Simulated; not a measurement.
# A relaxed cell of KHO against its rivals

Atoms and cell were relaxed at zero pressure (0.7 % in volume from the start). The relaxed cell:

```
K H O
1.0
     5.89989    0.00000    0.01014
     0.00000    4.00076    0.00000
    -2.67278    0.00000    7.38473
K H O
4 4 4
Direct
  0.77993 0.25633 0.06382
  0.72007 0.75633 0.43618
  0.22007 0.74367 0.93618
  0.27993 0.24367 0.56382
  0.30849 0.12948 0.23289
  0.19151 0.62948 0.26711
  0.69151 0.87052 0.76711
  0.80849 0.37052 0.73289
  0.43205 0.27890 0.21793
  0.06795 0.77890 0.28207
  0.56795 0.72110 0.78207
  0.93205 0.22110 0.71793
```

Space group P2_1/c (No. 14); conventional cell a = 5.900 Å, b = 4.001 Å, c = 8.068 Å, α = 90.00°, β = 113.67°, γ = 90.00°.

Computed with plane-wave PAW DFT: PBE, 420 eV cutoff, 3×5×3 Γ-centred mesh, fermi-dirac occupations of width 0.100 eV. Spin: none; no U, no spin-orbit coupling.

**Question.** Where does it lie against the elements?

**Answer.** -1.323 eV an atom at 0 K against the elements' lowest computed crystals and the free molecules of gases, with no empirical correction.

**Question.** Does it lie on the convex hull?

**Answer.** Against the table of rival phases, relaxed alike, its height over the hull falls in the band under 25 meV an atom.

The start was: a database entry at a slightly scaled volume.

Caveats: differences under 20 meV an atom lie within the error of meshes and cutoff; the k mesh is coarse if the cell is a metal; the relaxation keeps the start's symmetry, so a distorted cell may lie lower; zero-point energy is left out, some tens of meV an atom in hydrides, and rivals outside our set may lie lower.

Timing: the run behind this (12 atoms in its input) needed 77 s (wall time) on 2 threads (processor not recorded). Launch command: `dft run input.yaml --threads 2 --pin off --max-ram 3584MiB --backend cpu --events-out ev --progress --plain --runs-dir out`. The program was a development build.
